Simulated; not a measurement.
LaSb:

```
La Sb
1.0
     0.00000    3.24500    3.24500
     3.24500    0.00000    3.24500
     3.24500    3.24500    0.00000
La Sb
1 1
Direct
  0.00000 0.00000 0.00000
  0.50000 0.50000 0.50000
```

```yaml
Program: an electronic-structure code
Task: single point
Functional: PBE
Potentials_or_basis: built-in PAW
Cutoff: "420 eV (not typed: the program's choice for these potentials)"
k_mesh: 7 × 7 × 7
Occupations: fermi-dirac, width 0.05 eV
Spin: no spin polarisation
```

On this cell: pressure 1.5 GPa; largest force zero by symmetry; band gap on the k mesh none (metal or under the smearing width).

The same run follows on a disturbed copy (atoms moved at random, drawn with an rms of 0.05 Å):

```
La Sb
1.0
     0.00000    3.24500    3.24500
     3.24500    0.00000    3.24500
     3.24500    3.24500    0.00000
La Sb
1 1
Direct
  0.99346 0.99185 0.01629
  0.49396 0.49807 0.50221
```

Problem. What does the disturbed cell give?

Solution. The energy (extrapolated to zero smearing) moves by +2.8 meV/atom; pressure 1.6 GPa; largest force 0.203 eV/Å; band gap on the k mesh none (metal or under the smearing width).

Forces on the atoms (eV/Å):
```
La  -0.094 -0.161  0.080
Sb   0.094  0.161 -0.080
```

Stress tensor (GPa, compression positive):
```
 1.54 -0.03  0.01
-0.03  1.61  0.03
 0.01  0.03  1.52
```

Timing: of two timed runs behind this (PBE single point; inputs of 2 atoms), the shorter took 1.6 s of wall time and the longer 15 s, on one thread of Intel Xeon at 2.3 GHz. Launch command: `dft run input.yaml --threads 1 --pin off --max-ram 3584MiB --backend cpu --events-out ev --progress --plain --runs-dir out`. The hosts were shared with other jobs. The program was a development build.
